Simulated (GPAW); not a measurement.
Mg:

```
Mg
1.0
     3.20930    0.00000    0.00000
    -1.60465    2.77934    0.00000
     0.00000    0.00000    5.21030
Mg
2
Cartesian
  1.6047 0.9264 3.9077
  0.0000 1.8529 1.3026
```

- Program: GPAW 26.7.0
- Task: relaxation of cell and atoms
- Functional: RPBE
- Dispersion: D4
- Potentials or basis: the program's PAW data sets (release 1.2.1) made for this functional
- Cutoff: 800 eV
- Basis: pw
- k mesh: 10 × 10 × 5
- Occupations: fermi-dirac, width 0.05 eV
- Spin: no spin polarisation

At the start: pressure 15.1 GPa; volume 23.24 Å³/atom.

Task: Where does the relaxation end?

Result: Over 28 steps the energy falls by 3.9 meV/atom and the volume is 23.25 Å³/atom (+0.1 %); space group P6_3/mmc (No. 194, to 0.05 Å).

The path:
```csv
step,energy change (eV),largest force (eV/Å),pressure (GPa),volume (Å³)
1,0.0000,0.0000,15.07,46.47
2,0.0269,0.0000,-2.76,48.70
3,0.0206,0.0000,-2.56,48.34
4,0.3417,0.0000,1.57,44.30
5,0.3347,0.0000,0.39,45.63
6,0.3341,0.0000,0.09,46.00
7,0.3337,0.0000,0.06,46.14
8,0.0004,0.0000,-1.90,47.32
9,0.3116,0.0000,142.50,46.30
10,0.0002,0.0000,-1.89,47.30
11,0.0001,0.0000,-1.88,47.29
12,0.3361,0.0000,1.22,44.72
13,0.3314,0.0000,0.38,45.68
14,0.3310,0.0000,0.15,46.13
15,-0.0052,0.0000,22.85,46.44
16,-0.0057,0.0000,-1.52,46.75
17,-0.0059,0.0000,-1.50,46.73
18,0.3312,0.0000,5.22,46.16
19,-0.0071,0.0000,-1.40,46.61
20,-0.0077,0.0000,-1.06,46.52
21,0.2801,0.0001,327.00,46.29
22,-0.0077,0.0000,-1.05,46.53
23,-0.0077,0.0000,-1.05,46.53
24,-0.0077,0.0000,-1.01,46.53
25,-0.0077,0.0000,-0.98,46.53
26,-0.0077,0.0000,-0.45,46.51
27,-0.0078,0.0000,-0.05,46.50
28,-0.0078,0.0000,0.03,46.50
```

Final structure:
```yaml
crystal:
  lattice:
    - [3.17822, 0.00000, 0.00000]
    - [-1.58911, 2.75242, 0.00000]
    - [0.00000, 0.00000, 5.31538]
  atoms:
    - { symbol: Mg, position: [0.66667, 0.33333, 0.75000] }
    - { symbol: Mg, position: [0.33333, 0.66667, 0.25000] }
```

Caveat: the real-space grid changes only in steps as the cell moves; pairwise dispersion overbinds metals, which lowers pressure and volume.

The RPBE+D4 cell relaxation behind this (2 atoms in its input) needed 16 min of wall time on one thread of Intel Xeon Platinum 8259CL (Skylake/Cascade Lake). The host was shared with other jobs.
